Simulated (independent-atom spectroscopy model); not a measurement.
Calculated with the Sherman equation for a thick sample under monochromatic light: primary fluorescence only, ideal detector. Only a fixed set of main lines is modelled (Kα, Kβ; from Sc Lℓ, Lη, Lα, Lβ1-4,6,15, Lγ1-3; from Gd Mα and Mβ, which are rough), and Siegbahn partners within 80 eV are merged at their weighted mean. Lines under 1 keV or 0.3 % are left out. Conditions: 17.479 keV photons, incidence 60°, take-off 40° from the surface.

Problem. Every element of the compound shows at least one peak. Which elements are present, and in what ratio?

```tsv
energy (keV)	relative intensity
2.121	0.91
2.203	0.58
3.768	0.48
4.029	0.32
8.494	2.4
9.628	6.1
9.713	54.9
10.309	1.0
11.160	0.94
11.205	3.9
11.443	44.7
11.583	15.1
11.610	4.8
13.375	100.0
13.382	8.2
13.709	0.98
13.807	1.1
14.958	15.0
15.185	1.8
```

Solution. RbTeAu. Assignments: 2.121 Au Mα1,2, 2.203 Au Mβ, 3.768 Te Lα1,2, 4.029 Te Lβ1, 8.494 Au Lℓ, 9.628 Au Lα2, 9.713 Au Lα1, 10.309 Au Lη, 11.160 Au Lβ6, 11.205 Au Lβ4, 11.443 Au Lβ1, 11.583 Au Lβ2,15, 11.610 Au Lβ3, 13.375 Rb Kα1,2, 13.382 Au Lγ1, 13.709 Au Lγ2, 13.807 Au Lγ3, 14.958 Rb Kβ1,3, 15.185 Rb Kβ2. In a thick sample the intensity ratios also depend on absorption in the matrix, so the composition follows only by matching a full calculation.
